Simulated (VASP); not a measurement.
A calculation with VASP 6.6.1 of LiHPd (ASE script, Cartesian positions):

Contents of run.py:

```python
from ase.calculators.vasp import Vasp
from ase.dft.bandgap import bandgap
from ase.io import read

atoms = read('LiHPd.xyz')
calc = Vasp(
    directory='calc',
    xc='lda',
    pp='LDA',
    setups='minimal',
    prec='Accurate',
    encut=500,
    ediff=1e-06,
    ismear=0,
    sigma=0.02,
    lreal=False,
    lasph=True,
    nelm=100,
    algo='Fast',
    isif=2,
    lwave=False,
    lcharg=False,
    kpts=[10, 10, 7],
    gamma=True,
)
atoms.calc = calc

print('energy (eV):', atoms.get_potential_energy())
print('free energy (eV):', atoms.get_potential_energy(force_consistent=True))
print('forces (eV/A):')
print(atoms.get_forces())
print('stress (eV/A^3, Voigt):', atoms.get_stress())
print('Fermi level (eV):', calc.get_fermi_level())
gap, top, bottom = bandgap(calc)
print('band gap (eV):', gap, 'from (spin, k, band)', top, 'to', bottom)
```

The input LiHPd.xyz:

```xyz
3
Lattice="2.7794667000 0.0000000000 0.0000000000 0.0000000000 2.7794667000 0.0000000000 0.0000000000 0.0000000000 3.9043154300" Properties=species:S:1:pos:R:3 pbc="T T T"
Pd     0.0000000000      0.0000000000      0.0000000000
Li     1.3897333500      1.3897333500      1.9521577150
H      1.3897333500      1.3897333500      0.0000000000
```

Potentials or basis: VASP PAW LDA potentials, release 64 (Pd, Li, H).

Command:

```sh
$ python run.py
```

The cell comes from a database or a generator and needn't be the stable form of this composition.

Write the same calculation in another form: native input, structure from a POSCAR.

As run:

INCAR

```
SYSTEM = LiHPd
PREC = Accurate
ENCUT = 500
EDIFF = 1E-7
ISMEAR = 0
SIGMA = 0.02
LREAL = .False.
LASPH = .True.
NELM = 100
ALGO = Normal
ISIF = 2
LWAVE = .False.
LCHARG = .False.
NBANDS = 13
```

File KPOINTS:

```
regular mesh
0
Gamma
  10 10 7
  0 0 0
```

File POSCAR:

```
LiHPd
1.0
    2.7794667000      0.0000000000      0.0000000000
    0.0000000000      2.7794667000      0.0000000000
    0.0000000000      0.0000000000      3.9043154300
Pd Li H
1 1 1
Direct
    0.0000000000      0.0000000000      0.0000000000
    0.5000000000      0.5000000000      0.5000000000
    0.5000000000      0.5000000000      0.0000000000
```

Potentials or basis: VASP PAW LDA potentials, release 64 (Pd, Li, H).

The run is started by

```bash
$ cat potpaw_LDA.64/Pd/POTCAR potpaw_LDA.64/Li/POTCAR potpaw_LDA.64/H/POTCAR > POTCAR
$ mpirun -np 1 vasp_std > vasp.out
```

Both were run:

|  | ASE script, Cartesian positions | native input, structure from a POSCAR |
| --- | --- | --- |
| Pressure | -4.9 GPa | -4.8 GPa |
| Band gap on the k mesh | none (metal or under the smearing width) | none (metal or under the smearing width) |

Keys that steer only the numerical path or the files written may differ.

Of two timed runs behind this (LDA single point; inputs of 3 atoms), the shorter took 14 s of wall time and the longer 16 s, on one MPI rank of Intel Xeon Platinum 8488C (Sapphire Rapids). The hosts were shared, so the times are rough.
